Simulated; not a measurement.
Geometry optimisation: input, command and trajectory.

```yaml
crystal:
  lattice:
    - [2.9445957638, 0.0, 0.0]
    - [-1.4722978819, 2.5500947353, 0.0]
    - [0.0, 0.0, 4.3521917495]
  atoms:
    - { symbol: Cu, position: [0.3333333333, 0.6666666667, 0.25] }
    - { symbol: Cu, position: [0.6666666667, 0.3333333333, 0.75] }
    - { symbol: H, position: [0.3333333333, 0.6666666667, 0.75] }
    - { symbol: H, position: [0.6666666667, 0.3333333333, 0.25] }
basis:
  ecutwfc: 420
kpoints:
  mp_grid: { grid: [12, 12, 8] }
hamiltonian:
  xc: pbe
scf:
  occupations: { method: gaussian, width: 0.1 }
output:
  forces: true
  stress: true
  eigenvalues: true
relax:
  adjacent_minimum: "off"
  f_tol: 0.025
  max_steps: 70
  cell: { stress_tol: 0.12 }
```

```bash
dft run input.yaml --threads 2 --pin off --max-ram 5120MiB --backend cpu --events-out ev --progress --plain --runs-dir out
```

These are results of an electronic-structure code, DFT PBE, scalar-relativistic, plane waves, PAW, not measurements.

Of 6 frames 6 are shown, positions in Å and forces in eV/Å; the SCF threshold varies from step to step. Steps run on the plane waves of an earlier cell, with a Pulay correction in the pressure. The basis is chosen afresh for the last frame, the zero of the energies, and can be on the way; energy and pressure step there, also at an unchanged geometry.

```xyz
4
Lattice="2.9446 0.0000 0.0000 -1.4723 2.5501 0.0000 0.0000 0.0000 4.3522" Properties=species:S:1:pos:R:3:forces:R:3 pbc="T T T" step=1 free_energy_over_end_meV_per_atom=0.18 pressure_GPa=-0.34
Cu    0.0000    1.7001    1.0880    0.0000    0.0000    0.0000
Cu    1.4723    0.8500    3.2641    0.0000    0.0000    0.0000
H     0.0000    1.7001    3.2641    0.0000    0.0000    0.0000
H     1.4723    0.8500    1.0880    0.0000    0.0000    0.0000
4
Lattice="2.9439 0.0000 0.0000 -1.4720 2.5495 0.0000 0.0000 0.0000 4.3423" Properties=species:S:1:pos:R:3:forces:R:3 pbc="T T T" step=2 free_energy_over_end_meV_per_atom=0.09 pressure_GPa=-0.10
Cu    0.0000    1.6997    1.0856    0.0000    0.0000    0.0000
Cu    1.4720    0.8498    3.2567    0.0000    0.0000    0.0000
H     0.0000    1.6997    3.2567    0.0000    0.0000    0.0000
H     1.4720    0.8498    1.0856    0.0000    0.0000    0.0000
4
Lattice="2.9452 0.0000 0.0000 -1.4726 2.5506 0.0000 0.0000 0.0000 4.3219" Properties=species:S:1:pos:R:3:forces:R:3 pbc="T T T" step=3 free_energy_over_end_meV_per_atom=-0.01 pressure_GPa=0.19
Cu    0.0000    1.7004    1.0805    0.0000    0.0000    0.0000
Cu    1.4726    0.8502    3.2415    0.0000    0.0000    0.0000
H     0.0000    1.7004    3.2415    0.0000    0.0000    0.0000
H     1.4726    0.8502    1.0805    0.0000    0.0000    0.0000
4
Lattice="2.9496 0.0000 0.0000 -1.4748 2.5544 0.0000 0.0000 0.0000 4.3053" Properties=species:S:1:pos:R:3:forces:R:3 pbc="T T T" step=4 free_energy_over_end_meV_per_atom=-0.05 pressure_GPa=0.18
Cu    0.0000    1.7029    1.0763    0.0000    0.0000    0.0000
Cu    1.4748    0.8515    3.2290    0.0000    0.0000    0.0000
H     0.0000    1.7029    3.2290    0.0000    0.0000    0.0000
H     1.4748    0.8515    1.0763    0.0000    0.0000    0.0000
4
Lattice="2.9543 0.0000 0.0000 -1.4771 2.5585 0.0000 0.0000 0.0000 4.2953" Properties=species:S:1:pos:R:3:forces:R:3 pbc="T T T" step=5 free_energy_over_end_meV_per_atom=-0.06 pressure_GPa=0.00
Cu    0.0000    1.7057    1.0738    0.0000    0.0000    0.0000
Cu    1.4771    0.8528    3.2215    0.0000    0.0000    0.0000
H     0.0000    1.7057    3.2215    0.0000    0.0000    0.0000
H     1.4771    0.8528    1.0738    0.0000    0.0000    0.0000
4
Lattice="2.9543 0.0000 0.0000 -1.4771 2.5585 0.0000 0.0000 0.0000 4.2953" Properties=species:S:1:pos:R:3:forces:R:3 pbc="T T T" step=6 free_energy_over_end_meV_per_atom=0.00 pressure_GPa=0.00
Cu    0.0000    1.7057    1.0738    0.0000    0.0000    0.0000
Cu    1.4771    0.8528    3.2215    0.0000    0.0000    0.0000
H     0.0000    1.7057    3.2215    0.0000    0.0000    0.0000
H     1.4771    0.8528    1.0738    0.0000    0.0000    0.0000
```

It took 8.1 s on 2 threads of Intel(R) Xeon(R) Platinum 8488C (Sapphire Rapids), on a shared host, peak memory 0.44 GiB.